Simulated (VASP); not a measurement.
Set up this calculation in VASP 6.6.1, as the native input.

| Item | Value |
| --- | --- |
| Task | relaxation of cell and atoms |
| Functional | LDA |
| Potentials or basis | VASP PAW LDA potentials, release 64 (Ga_d, P) |
| Cutoff | 600 eV |
| k mesh | 9 × 9 × 4 |
| Occupations | gaussian, width 0.03 eV |
| Spin | no spin polarisation |
| Further INCAR settings | ALGO = Normal; EDIFF = 1e-06; IBRION = 2; EDIFFG = -0.01; NSW = 90; ISIF = 3 |

The structure of GaP lies in POSCAR:

```
GaP
1.0
    3.8417188846      0.0000000000      0.0000000000
   -1.9208594423      3.3270261483      0.0000000000
    0.0000000000      0.0000000000      6.3329327300
Ga P
2 2
Direct
    0.6666666700      0.3333333300      0.5000544900
    0.3333333300      0.6666666700      0.0000544900
    0.6666666700      0.3333333300      0.8739455100
    0.3333333300      0.6666666700      0.3739455100
```

Measurements of this composition are mostly on another form, of space group No. 216.

The input as run:

INCAR

```
PREC     = Accurate       # precision mode
ENCUT    = 600            # plane-wave cutoff, eV
EDIFF    = 1E-6           # SCF threshold, eV
ISMEAR   = 0              # smearing method
SIGMA    = 0.03           # smearing width, eV
LREAL    = False          # projectors in reciprocal space
LASPH    = True           # aspherical terms in the spheres
NELM     = 80             # most SCF steps
ALGO     = Normal         # electronic algorithm
ISIF     = 3              # what is computed and relaxed
LWAVE    = False          # write WAVECAR
LCHARG   = False          # write CHGCAR
IBRION   = 2              # ionic algorithm
NSW      = 90             # ionic steps
EDIFFG   = -0.01          # ionic threshold
KPAR     = 2
```

KPOINTS

```
Automatic mesh
0
Gamma
  9 9 4
```

Potentials or basis: VASP PAW LDA potentials, release 64 (Ga_d, P).

Run with:

```console
$ cat potpaw_LDA.64/Ga_d/POTCAR potpaw_LDA.64/P/POTCAR > POTCAR
$ mpirun -np 2 vasp_std > vasp.out
```

It gave:

- Relaxed volume: 19.61 Å³/atom
- Relaxed cell: a = 3.802 Å, b = 3.802 Å, c = 6.267 Å, α = 90.00°, β = 90.00°, γ = 120.00°
- Space group after relaxing (to 0.05 Å): P6_3mc (No. 186)
- Energy gained by relaxing: 5.5 meV/atom
- Ionic steps: 3
- Pressure after relaxing: 0.0 GPa
- Largest force after relaxing: 0.008 eV/Å
- Band gap on the k mesh: 1.29 eV, direct

Caveat: an odd mesh through Γ misses points on the zone boundary, where band edges often lie.

Run time: 86 s on 2 MPI ranks on Intel(R) Xeon(R) Platinum 8259CL CPU @ 2.50GHz (Skylake/Cascade Lake), on a shared host, peak memory 0.23 GiB a rank.
